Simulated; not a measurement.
## NbRh₃: frozen-core PAW against all-electron methods

```
Nb Rh
1.0
     3.85700    0.00000    0.00000
     0.00000    3.85700    0.00000
     0.00000    0.00000    3.85700
Nb Rh
1 3
Cartesian
  0.0000 0.0000 0.0000
  0.0000 1.9285 1.9285
  1.9285 0.0000 1.9285
  1.9285 1.9285 0.0000
```

Atom numbers follow the list: Nb1, Rh2, Rh3, Rh4.

The geometry is COD entry 1539040, unchecked; take it as a test cell.

All numbers are computed: DFT, LDA, PAW with the program's default frozen-core files, scalar-relativistic; DFT, LDA, all-electron PAW with datasets made for the crystal, scalar-relativistic; DFT, LDA, all-electron LAPW, scalar-relativistic.

For PAW: a Γ-centred 9×9×9 k mesh, Fermi–Dirac smearing of 0.05 eV, cutoff 420 eV, no spin polarisation; the PAW files were made with PBE, and the program remakes their frozen cores for this functional. The crystal-made all-electron datasets (AE datasets) take a cutoff of 280 eV at this cell. LAPW targets a basis error of 0.5 meV/atom. The runs share mesh, smearing and spin set-up. Plane-wave (PAW) pressures include the program's estimate of the Pulay term.

Stress and pressure are positive in compression.

Spin–orbit coupling is left out, which moves gradients at and beside heavy atoms by some per cent and at worst by a factor of two.

In a metal, gradients converge slowly with the k mesh: the values move by tens of per cent from one mesh to another, at times in sign, so only the comparison on one mesh counts.

Levels count from the Fermi level.

```csv
quantity,PAW,AE datasets,LAPW
pressure (GPa),-8.06,-8.01,-8.01
highest filled level at X (eV),-0.205,-0.205,-0.205
lowest empty level at X (eV),0.455,0.454,0.454
highest filled level at M (eV),-1.006,-1.008,-1.008
lowest empty level at M (eV),1.032,1.030,1.031
largest principal field gradient Vzz at Rh2 (10²¹ V/m²),-2.53,-2.54,–
```

PAW's pressure differs from the LAPW value by -0.04 GPa.

Timing: 3 timed runs behind this (inputs of 4 atoms) took 23 s to 2 min of wall time each, on one thread of Arm Neoverse V2. Launch command: `dft run input.yaml --threads 1 --pin off --max-ram 4096MiB --backend cpu --events-out ev --progress --plain --runs-dir out`. The hosts were shared, and the program was a development build.
